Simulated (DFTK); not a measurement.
# LaAs (Fm-3m) in DFTK: reference runs

Aim: a first look at LaAs with PBE, on the cell as given.

All numbers are computed with DFTK 0.8.2; they aren't measurements. Logs are shortened: lines on timing, memory, paths and dates and some standing lists are left out, and cuts for length are marked.

**1. The structure**

It takes space group Fm-3m (No. 225, cubic). Conventional cell: a = 6.151 Å, b = 6.151 Å, c = 6.151 Å, α = 90.00°, β = 90.00°, γ = 90.00°. La (site symmetry m-3m) has 6 As at 3.08 Å as nearest neighbours. As (site symmetry m-3m) is surrounded by 6 La at 3.08 Å.

**2. Single point, PBE**

File run.jl:

```julia
using DFTK
using PseudoPotentialData
using Unitful, UnitfulAtomic
using LinearAlgebra, Printf
include("save.jl")
disable_threading()

# lattice vectors are the columns
lattice = austrip(1u"Å") * [           0.0         3.0755         3.0755;
                   3.0755            0.0         3.0755;
                   3.0755         3.0755            0.0]
symbols   = [:La, :As]
positions = [[0.5, 0.5, 0.5],
             [0.0, 0.0, 0.0]]
pseudopotentials = PseudoFamily("dojo.nc.sr.pbe.v0_4_1.standard.upf")
elements = Dict(s => ElementPsp(s, pseudopotentials) for s in unique(symbols))
atoms    = [elements[s] for s in symbols]

build_model(lattice, positions; symmetries=true) =
    model_DFT(lattice, atoms, positions;
              functionals=PBE(),
              temperature=austrip(0.05u"eV"),
              smearing=Smearing.FermiDirac(),
              symmetries)
Ecut  = 55.0  # hartree
kgrid = [8, 8, 8]
tol   = 1e-6
to_GPa = ustrip(uconvert(u"GPa", 1u"hartree/bohr^3"))

model = build_model(lattice, positions)
basis = PlaneWaveBasis(model; Ecut, kgrid)
display(basis)
scfres = self_consistent_field(basis;
                               tol,
                               nbandsalg=AdaptiveBands(model; n_bands_converge=18))
display(scfres.energies)
@printf "Fermi level: %.6f eV\n" ustrip(auconvert(u"eV", something(scfres.εF, NaN)))
forces = compute_forces_cart(scfres)
println("Forces (eV/Å)")
for (s, f) in zip(symbols, forces)
    @printf "%-3s %12.6f %12.6f %12.6f\n" s ustrip.(auconvert.(u"eV/Å", f))...
end
stress = compute_stresses_cart(scfres)
println("Stress (GPa)")
display(round.(stress * to_GPa; digits=4))
println("Levels at the first k-point (eV): ", round.(ustrip.(auconvert.(u"eV", scfres.eigenvalues[1][1:scfres.n_bands_converge])); digits=4))
save_scf!(scfres; forces, stress)
```

Potentials or basis: dojo.nc.sr.pbe.v0_4_1.standard.upf (PBE).

Launch:

```console
$ julia --threads=1 run.jl  # save.jl only writes the numbers to a file and isn't shown; printed stress counts tension as positive; times include loading and compiling
```

Standard output:

```text
PlaneWaveBasis discretization:

    Ecut                 : 55.0 Ha
    fft_size             : (60, 60, 60), 216000 total points
    kgrid                : MonkhorstPack([8, 8, 8])
    num.   red. kpoints  : 512
    num. irred. kpoints  : 29

    Discretized Model(gga_x_pbe+gga_c_pbe, 3D):
        lattice (in Bohr)    : [0         , 5.81185   , 5.81185   ]
                               [5.81185   , 0         , 5.81185   ]
                               [5.81185   , 5.81185   , 0         ]
        unit cell volume     : 392.62 Bohr³

        atoms                : AsLa
        pseudopot. family    : PseudoFamily("dojo.nc.sr.pbe.v0_4_1.standard.upf")

        num. electrons       : 26
        spin polarization    : none
        temperature          : 0.0018375 Ha
        smearing             : DFTK.Smearing.FermiDirac()

        terms                : Kinetic()
                               AtomicLocal()
                               AtomicNonlocal()
                               Ewald(nothing)
                               PspCorrection()
                               Hartree()
                               Xc(gga_x_pbe, gga_c_pbe)
                               Entropy()
n     Energy            log10(ΔE)   log10(Δρ)   Diag   Δtime
---   ---------------   ---------   ---------   ----   ------
  1   -141.2827718458                   -0.91   13.5    24.4s
  2   -141.2877992504       -2.30       -1.39    2.0    9.41s
  3   -141.2880450357       -3.61       -1.68    7.9    13.1s
  4   -141.2883141420       -3.57       -2.08    4.0    8.80s
  5   -141.2884698984       -3.81       -2.25    8.0    14.2s
  6   -141.2884809907       -4.95       -2.32    3.7    11.5s
  7   -141.2884939258       -4.89       -2.45    7.1    12.0s
  8   -141.2885017962       -5.10       -2.63    6.8    11.7s
  9   -141.2885068007       -5.30       -2.98    8.4    15.3s
 10   -141.2885076381       -6.08       -3.58    9.4    16.8s
 11   -141.2885077287       -7.04       -4.46    9.8    18.6s
 12   -141.2885077306       -8.73       -4.66   11.9    21.4s
 13   -141.2885077313       -9.19       -5.23    8.6    16.2s
 14   -141.2885077314      -10.02       -5.17    6.1    15.0s
 15   -141.2885077314      -10.44       -5.81    9.2    17.6s
 16   -141.2885077314      -11.07       -6.43   10.3    20.0s
Energy breakdown (in Ha):
    Kinetic             84.6916525
    AtomicLocal         -103.5188500
    AtomicNonlocal      -48.5997712
    Ewald               -83.7071340
    PspCorrection       3.8901604
    Hartree             38.1239014
    Xc                  -32.1683888
    Entropy             -0.0000779

    total               -141.288507731405
Fermi level: 6.109236 eV
Forces (eV/Å)
La     -0.000000     0.000000     0.000000
As     -0.000000     0.000000     0.000000
Stress (GPa)
3×3 StaticArraysCore.SMatrix{3, 3, Float64, 9} with indices SOneTo(3)×SOneTo(3):
 -1.382  -0.0     0.0
  0.0    -1.382  -0.0
 -0.0     0.0    -1.382
Levels at the first k-point (eV): [-27.9281, -27.9281, -27.9135, -27.9135, -27.9135, -25.9373, -9.4974, -9.4974, -9.4974, -3.7546, 6.2207, 6.2207, 6.2207, 7.7798, 7.7798, 7.7798, 8.4845, 8.6554]
```

It took 6.3 min on 1 thread of Intel Xeon 6975P-C (Granite Rapids), shared host; peak memory 2.5 GiB.

What came out:

| Property | Result |
| --- | --- |
| Free energy | -3844.6562 eV |
| Pressure | 1.4 GPa |
| Band gap on the k mesh | none (metal or under the smearing width) |

Levels at points of the mesh, in eV from the Fermi level:
```
             k point  band 10  band 11  band 12  band 13  band 14  band 15  band 16  band 17
  (0.00, 0.00, 0.00)    -9.86     0.11     0.11     0.11     1.67     1.67     1.67     2.38
 (-0.50, 0.00, 0.00)    -8.55    -3.15    -1.70    -1.70     2.26     2.51     2.51     2.75
(-0.50, -0.50, 0.00)    -9.50    -1.11    -0.18    -0.18    -0.12     2.62     2.64     2.71
```

Spin-orbit coupling is left out, which matters for the levels of La.
